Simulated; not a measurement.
# HgS (F-43m): reference runs

How does HgS come out in PBE? The cell is run as given and disturbed.

All numbers are computed with an electronic-structure code; they aren't measurements. Logs are shortened: lines on timing, memory, paths and dates and some standing lists are left out, and cuts for length are marked.

## Step 1: Starting point

It takes space group F-43m (No. 216, cubic). The conventional cell has a = 5.852 Å, b = 5.852 Å, c = 5.852 Å, α = 90.00°, β = 90.00°, γ = 90.00°. Around Hg (site symmetry -43m) lie 4 S at 2.53 Å. Around S (site symmetry -43m) lie 4 Hg at 2.53 Å.

Measurements of this composition are mostly on another form, of space group No. 152.

## Step 2: Single point, PBE

input.yaml

```yaml
crystal:
  lattice:
    - [0.0, 2.92585, 2.92585]
    - [2.92585, 0.0, 2.92585]
    - [2.92585, 2.92585, 0.0]
  atoms:
    - { symbol: Hg, position: [0.0, 0.0, 0.0] }
    - { symbol: S, position: [0.75, 0.75, 0.75] }
kpoints:
  mp_grid: { grid: [8, 8, 8] }
scf:
  occupations: { method: fermi_dirac, width: 0.05 }
hamiltonian:
  xc: pbe
  pseudopotentials: { kind: all_electron, lapw: { basis_error: 0.001 } }
output:
  forces: true
  stress: true
  eigenvalues: true
  populations: true
```

Potentials or basis: all-electron LAPW, scalar-relativistic.

The run is started by

```sh
$ dft run input.yaml --threads 1 --pin off --max-ram 3072MiB --backend cpu --events-out ev --progress --plain --runs-dir out
```

Log:

```text
Warning: RAYON_NUM_THREADS=1 ignored (pool sized by the plan → 1); use --threads N
Hg: projections on atomic orbitals take those of the free atom 1s2 2s2 2p6 3s2 3p6 3d10 4s2 4p6 4d10 4f14 5s2 5p6 5d10 6s2, of charge +0.00 (hamiltonian.pseudopotentials.projection_atoms)
S: projections on atomic orbitals take those of the free atom 1s2 2s2 2p6 3s2 3p4, of charge +0.00 (hamiltonian.pseudopotentials.projection_atoms)
LAPW: plane waves up to 8.080 Å⁻¹, error target 1.0e-3 eV per atom; small_component_spin mean_spin; S in spheres of 1.092 Å, 14 of its electrons in bands, Dirac shells []; Hg in spheres of 1.442 Å, 44 of its electrons in bands, Dirac shells [] (how accurate: hamiltonian.pseudopotentials.lapw.basis_error, Limitations)
Engine: dft, aarch64-unknown-linux-gnu
Pseudopotentials: kind: all_electron
Pseudopotential: Hg, LAPW, valence charge 44, lapw/all_electron/scalar/gaussian/Hg, Koelling and Harmon's equation, gaussian nucleus
Pseudopotential: S, LAPW, valence charge 14, lapw/all_electron/scalar/gaussian/S, Koelling and Harmon's equation, gaussian nucleus
Functional definition: PBE
  parameter kappa = 0.804
  parameter beta = 0.06672455060314922
  exchange = pbe_x(kappa = kappa, mu = beta*pi^2/3)
  correlation = pbe_c(beta = beta)
Crystal: 2 atoms, lattice volume = 50.094 Å³
Basis set: ecut = 248.73368100620476 eV, 459 PW (Γ), exchange–correlation at level 2
Bands: 35, of which v1, the nominal top of the filled ones, is band 29 counted from 1 (28 counted from 0)
Symmetry: 24 space group operations
Space group: F-43m (ITA 216), of the structure as read, at distance tolerance 3.7e-5 Å
k-points: 29 of 512 (time reversal used)
Non-local potential: Hg, projectors of the file, none
Non-local potential: S, projectors of the file, none
Initial density: superposition of atomic densities (chi_scale 0.1, normalization cell, long waves kept (reshape's long-wave potential 0.00 eV rms))
Initial wavefunctions: plane waves of lowest kinetic energy (no species holds an atomic orbital)
Functional: x = pbe(κ = 0.804, μ = 0.2195149727645171), c = pbe(β = 0.06672455060314922)
iter 1 solved again at ethr=1.92e-3 eV; its pass at ethr=1.00e-1 eV (dr2=1.11e0 eV) is discarded
SCF iter   1: F=—  HF=-544693.229097 eV  |F-HF|=—  |Δ(HF+E_count)|=         —  Δρ=3.38e-2  dr2=1.12e0  ethr=1.92e-3  ⟨swp⟩=2.0  Hψ=6306  notcnv=0
preconditioner: auto → none  [insulator: Δε(μ)=0.932 eV  Ē_g=12.774 eV  σ=0.050 eV  W_gap=0.79  n_scr=14 (ndim 8)  ℏωp=22.3 eV  f_vac=0.294  D(μ)=0.07/eV (n_scr^D=0)  ε∞_Penn≈4.0]
iter 2 solved again at ethr=1.26e-4 eV; its pass at ethr=1.92e-3 eV (dr2=7.29e-2 eV) is discarded
SCF iter   2: F=—  HF=-544692.849119 eV  |F-HF|=—  |Δ(HF+E_count)|=   3.80e-1  Δρ=1.14e-2  dr2=7.30e-2  ethr=1.26e-4  ⟨swp⟩=2.0  Hψ=5172  notcnv=0
SCF iter   3: F=—  HF=-544692.777559 eV  |F-HF|=—  |Δ(HF+E_count)|=   7.16e-2  Δρ=4.95e-3  dr2=9.07e-3  ethr=1.26e-4  ⟨swp⟩=2.4  Hψ=3117  notcnv=0
SCF iter   4: F=—  HF=-544692.777122 eV  |F-HF|=—  |Δ(HF+E_count)|=         —  Δρ=1.10e-3  dr2=4.74e-4  ethr=1.56e-5  ⟨swp⟩=2.0  Hψ=2928  notcnv=0
the basis was enlarged: its passes take 142.2 KiB over the memory plan, 1 of 1 planned eigensolver slots
SCF iter   5: F=—  HF=-544692.776804 eV  |F-HF|=—  |Δ(HF+E_count)|=   3.18e-4  Δρ=1.74e-4  dr2=9.17e-6  ethr=8.17e-7  ⟨swp⟩=2.0  Hψ=2930  notcnv=0
SCF iter   6: F=—  HF=-544692.776815 eV  |F-HF|=—  |Δ(HF+E_count)|=   1.06e-5  Δρ=2.72e-5  dr2=3.42e-7  ethr=1.58e-8  ⟨swp⟩=3.0  Hψ=3038  notcnv=0
SCF iter   7: F=-544692.776815 eV  HF=-544692.776815 eV  |F-HF|=5.97e-8  |Δ(HF+E_count)|=   4.74e-7  Δρ=7.55e-6  dr2=2.10e-8  ethr=5.90e-10  ⟨swp⟩=3.0  Hψ=3087  notcnv=0
SCF 1 converged in 7 iterations: F = -544692.776815 eV  dr2 = 2.10e-8
SCF converged after 7 iterations
Free energy (F): -544692.776815 eV
Harris-Foulkes:  -544692.776815 eV  (|F-HF|=5.97e-8)
Internal energy: -544692.776196 eV  (E = F + TS)
E sigma→0 (E₀):  -544692.776506 eV
Entropy (-TS):   -0.000619 eV (-0.309 meV/atom)
Fermi energy:    10.203079 eV
--- Per-component energies (eV) ---
  E_band       = -6168.089729
  E_kinetic    = 621642.145211
  E_xc         = -10833.968607
  E_electrostatic = -1155500.952800  (all electrons and nuclei)
  E_smearing   = -0.000619  (= −TS)
  E_closure    = 0.000000  (closes the sum)
  E_atoms      = -544688.254852  (free atoms, spherical and without spin; not in F)
  Σ components = -544692.776815   (vs F -544692.776815, Δ=0.00e0)
  Basis errors (estimates in eV, not in F): energy 4.5e-4 per atom: plane waves 4.2e-4 (2.4e-4 summed), levels above the bands 1.1e-93, relativity 4.7e-8, radial functions 3.8e-5, core shells 6.4e-9; eigenvalues (radial functions only) 1.2e-6; not estimated: angular momenta, meshes, grids; target (lapw.basis_error) 1.0e-3; muffin-tin radii S 1.092 Å, Hg 1.442 Å
--- Forces (eV/Å), atoms counted from 1 ---
  atom   1  Hg     0.00000000    -0.00000000    -0.00000000
  atom   2  S     -0.00000000     0.00000000     0.00000000
  max |Σ_I F_I| component: 2.78e-17 eV/Å
--- Stress (GPa, compression-positive) ---
        4.272658      -0.000000      -0.000000
       -0.000000       4.272658       0.000000
       -0.000000       0.000000       4.272658
  P = ⅓ Tr σ = 4.2727 GPa (42.727 kbar)
--- Band table (eV; the first three rows and the last of 29) ---
  k-point 0: bands = ["-334.3043", "-334.3043", "-334.3015", "-334.3015", "-334.3015", "-195.2913", "-140.0715", "-140.0715", "-140.0715", "-104.0792", "-82.0041", "-82.0041", "-82.0041", "-82.0025", "-82.0025", "-82.0025", "-82.0006", "-52.5494", "-52.5494", "-52.5494", "-3.1371", "3.0441", "3.0441", "3.0441", "3.9577", "3.9577", "9.7030", "10.1456", "10.1456", "10.1456", "16.1474", "16.1474", "16.1474", "20.1174", "21.5953"]
  k-point 1: bands = ["-334.3043", "-334.3043", "-334.3015", "-334.3015", "-334.3015", "-195.2913", "-140.0715", "-140.0715", "-140.0715", "-104.0792", "-82.0041", "-82.0041", "-82.0041", "-82.0025", "-82.0025", "-82.0025", "-82.0006", "-52.5496", "-52.5495", "-52.5495", "-3.0609", "3.0709", "3.0813", "3.0813", "3.9550", "3.9550", "8.6516", "9.9938", "9.9938", "10.9448", "15.7607", "16.3532", "16.3532", "21.0053", "21.0053"]
  k-point 2: bands = ["-334.3043", "-334.3043", "-334.3015", "-334.3015", "-334.3015", "-195.2913", "-140.0715", "-140.0715", "-140.0715", "-104.0792", "-82.0041", "-82.0041", "-82.0041", "-82.0025", "-82.0025", "-82.0025", "-82.0006", "-52.5499", "-52.5495", "-52.5495", "-2.8719", "3.1634", "3.1634", "3.2222", "3.9640", "3.9640", "7.2027", "9.6436", "9.6436", "11.5582", "15.7332", "16.7273", "16.7273", "20.6976", "20.6976"]
  k-point 28: bands = ["-334.3043", "-334.3043", "-334.3015", "-334.3015", "-334.3015", "-195.2913", "-140.0715", "-140.0715", "-140.0715", "-104.0792", "-82.0041", "-82.0041", "-82.0041", "-82.0025", "-82.0025", "-82.0025", "-82.0006", "-52.5501", "-52.5500", "-52.5498", "-2.4128", "3.3845", "3.5343", "3.8301", "3.8968", "4.7364", "4.9935", "7.3220", "7.8206", "13.9739", "15.4473", "16.9003", "18.0188", "20.7654", "22.7286"]
--- Löwdin populations: 2 sites ---
  site symbol       q [e]
     0     Hg     78.8636
     1      S     16.9226
  spilling = 0.002227 (of n_electrons = 96.000000)
```

Run time: 15 s. Hardware: 1 thread of Arm Neoverse V2, shared host; peak memory 0.29 GiB.

What came out:

```
Free energy            : -544692.7768 eV
Pressure               : 4.3 GPa
Band gap on the k mesh : none (metal or under the smearing width)
Loewdin charges        : Hg +1.14; S -0.92 e
```

Caveat: the atomic charges don't sum to the cell's charge. The run has no spin-orbit coupling, so splittings on Hg are missing.

## Step 3: Single point, PBE (atoms moved at random, drawn with an rms of 0.05 Å)

input.yaml, as its differences from that of step 2:

```diff
@@ -6,4 +6,4 @@
   atoms:
-    - { symbol: Hg, position: [0.0, 0.0, 0.0] }
-    - { symbol: S, position: [0.75, 0.75, 0.75] }
+    - { symbol: Hg, position: [0.005554, -0.000657, -0.008666] }
+    - { symbol: S, position: [0.745042, 0.746467, 0.760357] }
 kpoints:
```

Potentials or basis: all-electron LAPW, scalar-relativistic.

The run is started by

```sh
$ dft run input.yaml --threads 1 --pin off --max-ram 3072MiB --backend cpu --events-out ev --progress --plain --runs-dir out
```

Wall time 2.1 min (1 thread of Arm Neoverse V2, shared host); peak memory 0.84 GiB.

It converged, with:

| Property | Result |
| --- | --- |
| Free energy | -544692.7702 eV |
| Pressure | 4.4 GPa |
| Largest force | 0.190 eV/Å |
| Band gap on the k mesh | none (metal or under the smearing width) |
| Loewdin charges | Hg +1.14; S -0.92 e |

Forces on the atoms (eV/Å):
```
Hg   0.143  0.054 -0.113
S   -0.143 -0.054  0.113
```

Stress tensor (GPa, compression positive):
```
 4.34 -0.68  0.36
-0.68  4.39  0.85
 0.36  0.85  4.36
```

Levels at points of the mesh, in eV from the Fermi level:
| k point | band 26 | band 27 | band 28 | band 29 | band 30 | band 31 | band 32 | band 33 |
| --- | --- | --- | --- | --- | --- | --- | --- | --- |
| (0.00, 0.00, 0.00) | -6.25 | -0.52 | -0.07 | -0.05 | -0.04 | 5.94 | 5.95 | 5.96 |
| (0.00, 0.00, -0.50) | -5.80 | -5.39 | -0.96 | -0.92 | 1.41 | 6.57 | 6.66 | 6.80 |
| (0.00, -0.50, 0.00) | -5.85 | -5.59 | -1.14 | -0.96 | 1.58 | 6.50 | 6.87 | 6.89 |
| (0.00, -0.50, -0.50) | -5.82 | -4.91 | -2.41 | -2.37 | 3.13 | 3.41 | 8.45 | 10.13 |
| (-0.50, 0.00, 0.00) | -5.89 | -5.65 | -1.17 | -1.01 | 1.63 | 6.55 | 6.89 | 6.91 |
| (-0.50, 0.00, -0.50) | -5.82 | -4.91 | -2.39 | -2.39 | 3.16 | 3.38 | 8.45 | 10.17 |
| (-0.50, -0.50, 0.00) | -5.82 | -4.91 | -2.40 | -2.38 | 3.15 | 3.40 | 8.45 | 10.14 |
| (-0.50, -0.50, -0.50) | -5.86 | -5.62 | -1.15 | -0.98 | 1.60 | 6.52 | 6.88 | 6.90 |

Caveat: the atomic charges don't sum to the cell's charge. The run has no spin-orbit coupling, so splittings on Hg are missing.
